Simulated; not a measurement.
A crystal relaxed with r2SCAN has space group I-4 (No. 82) and a = 6.231 Å, c = 11.894 Å.

| atom | site | x | y | z |
| --- | --- | --- | --- | --- |
| Al | 2c | 0.0000 | 0.5000 | 0.2500 |
| Al | 2b | 0.5000 | 0.5000 | 0.0000 |
| Hg | 2a | 0.0000 | 0.0000 | 0.0000 |
| Xx | 8g | 0.2729 | 0.2574 | 0.1372 |

r2SCAN gives a direct gap of 1.55 eV at Γ. With HSE06 the gap is 1.92 eV and direct, at Γ. Meshes: r2SCAN 6×6×6, HSE06 4×4×4. r2SCAN's ε∞ is 8.3 along x and y, 7.9 along z.

Q: Which element is Xx?
A. S
B. Se
C. O
D. Te

A: D. Xx is Te: Al2HgTe4 (started from an entry of an open crystallographic database). Al has 4 Te at 2.64 Å; Hg has 4 Te at 2.85 Å; Te has 2 Al at 2.64 Å and 1 Hg at 2.85 Å.

The values are computed, spin-unpolarised, and not measurements.

Spin-orbit coupling is left out; in compounds of Pb, Bi, Tl or Hg it can lower a gap by up to about 1 eV, split its edges or invert the bands.

For a response run the program warns that the ground state's bands aren't all converged, so ε∞ carries an extra error.

Time and hardware: 7 timed runs behind this (inputs of 7 atoms) took 31 s to 3 min of wall time each (median 71 s), on 2 threads of AMD EPYC 7R13 (Zen 3), plus one NVIDIA H100 GPU for 3 of the runs. The hosts were shared, and the program was a development build.
